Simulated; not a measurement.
Input, command and steps of a relaxation.

```yaml
crystal:
  lattice:
    - [4.9463964687, 0.0, 0.0]
    - [0.0, 4.9463964687, 0.0]
    - [0.0, 0.0, 3.3404683282]
  atoms:
    - { symbol: V, position: [0.0, 0.0, 0.0], spin: 2.54 }
    - { symbol: V, position: [0.5, 0.5, 0.5], spin: 2.54 }
    - { symbol: F, position: [0.3060765829, 0.3060765829, 0.0] }
    - { symbol: F, position: [0.1939234171, 0.8060765829, 0.5] }
    - { symbol: F, position: [0.6939234171, 0.6939234171, 0.0] }
    - { symbol: F, position: [0.8060765829, 0.1939234171, 0.5] }
basis:
  ecutwfc: 420
kpoints:
  mp_grid: { grid: [6, 6, 8] }
hamiltonian:
  xc: pbe
  hubbard: { sites: [{ species: V, l: d, u_eff: 3.25 }] }
scf:
  occupations: { method: gaussian, width: 0.02 }
output:
  forces: true
  stress: true
  eigenvalues: true
  populations: true
magnetization:
  spin_polarized: true
relax:
  adjacent_minimum: "off"
  f_tol: 0.01
  max_steps: 30
  cell: { stress_tol: 0.1, fix: [volume] }
```

```bash
dft run input.yaml --threads 1 --pin off --max-ram 2560MiB --backend cpu --events-out ev --progress --plain --runs-dir out
```

The calculation used an electronic-structure code, DFT PBE+U, scalar-relativistic, plane waves, PAW.

The volume is held at 1.03 times that of the relaxed cell.

Of 4 frames 3 are shown, positions in Å and forces in eV/Å; the SCF threshold varies from step to step. Steps run on the plane waves of an earlier cell, with a Pulay correction in the pressure. The basis is chosen afresh for the last frame, the zero of the energies, and at times for earlier ones too; energy and pressure step there, also at an unchanged geometry.

```xyz
6
Lattice="4.9464 0.0000 0.0000 0.0000 4.9464 0.0000 0.0000 0.0000 3.3405" Properties=species:S:1:pos:R:3:forces:R:3 pbc="T T T" step=1 free_energy_over_end_meV_per_atom=0.15 pressure_GPa=-2.53
V     0.0000    0.0000    0.0000    0.0000    0.0000    0.0000
V     2.4732    2.4732    1.6702    0.0000    0.0000    0.0000
F     1.5140    1.5140    0.0000    0.0240    0.0240    0.0000
F     0.9592    3.9872    1.6702   -0.0240    0.0240    0.0000
F     3.4324    3.4324    0.0000   -0.0240   -0.0240    0.0000
F     3.9872    0.9592    1.6702    0.0240   -0.0240    0.0000
6
Lattice="4.9521 0.0000 0.0000 0.0000 4.9521 0.0000 0.0000 0.0000 3.3327" Properties=species:S:1:pos:R:3:forces:R:3 pbc="T T T" step=2 free_energy_over_end_meV_per_atom=0.06 pressure_GPa=-2.49
V     0.0000    0.0000    0.0000    0.0000    0.0000    0.0000
V     2.4761    2.4761    1.6664    0.0000    0.0000    0.0000
F     1.5153    1.5153    0.0000    0.0198    0.0198    0.0000
F     0.9608    3.9913    1.6664   -0.0198    0.0198    0.0000
F     3.4369    3.4369    0.0000   -0.0198   -0.0198    0.0000
F     3.9913    0.9608    1.6664    0.0198   -0.0198    0.0000
6
Lattice="4.9554 0.0000 0.0000 0.0000 4.9554 0.0000 0.0000 0.0000 3.3284" Properties=species:S:1:pos:R:3:forces:R:3 pbc="T T T" step=4 free_energy_over_end_meV_per_atom=0.00 pressure_GPa=-2.43
V     0.0000    0.0000    0.0000    0.0000    0.0000    0.0000
V     2.4777    2.4777    1.6642    0.0000    0.0000    0.0000
F     1.5181    1.5181    0.0000   -0.0021   -0.0021    0.0000
F     0.9596    3.9958    1.6642    0.0021   -0.0021    0.0000
F     3.4373    3.4373    0.0000    0.0021    0.0021    0.0000
F     3.9958    0.9596    1.6642   -0.0021    0.0021    0.0000
```

The run took 90 s on 1 thread of Arm Neoverse V2, with other jobs on the host, peak memory 0.64 GiB.

The state reached may not be the lowest one. Moments started parallel, and an antiferromagnetic order may lie lower.